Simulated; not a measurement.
Computed with DFT PBE, scalar-relativistic, plane waves, PAW. Settings: cutoff 420 eV, Γ-centred meshes no coarser than 0.19 Å⁻¹ for metals and 0.3 Å⁻¹ for insulators (2π included), Gaussian smearing.

These are static lattice energies at zero pressure. Only the structures computed here compete, so a lower one can exist. For metals, differences of a few meV/atom aren't resolved. Spin–orbit coupling is left out. No run is spin-polarised.

5 distinct structures were compared, and 2 of them are shown here.

**Question.** Which of these relaxed structures of Sb2Os is the lowest in energy?
A. Space group Pnnm (No. 58), orthorhombic, a = 6.015 Å, b = 6.763 Å, c = 3.254 Å. Sb has 3 Os at 2.66–2.69 Å, 1 Sb at 2.91 Å and 2 Sb at 3.25 Å (next Sb at 3.72 Å); Os is coordinated by 6 Sb at 2.66–2.69 Å and 2 Os at 3.25 Å.
B. Space group P4_2/mnm (No. 136), tetragonal, a = 6.073 Å, c = 4.120 Å. Sb has 3 Os at 2.62–2.65 Å; Os has 6 Sb at 2.62–2.65 Å.

**Answer.** A. The Pnnm (No. 58) one; the other lies 251 meV/atom higher.

Run times: 9 of the runs behind this (PBE cell relaxation; inputs of 2 to 6 atoms) needed 14 s to 6.9 min of wall time each (median 90 s), on 1 to 2 threads of Arm Neoverse V1 or Intel Xeon 6975P-C (Granite Rapids), where recorded. Some hosts were shared, so the times are rough. The program was a development build.
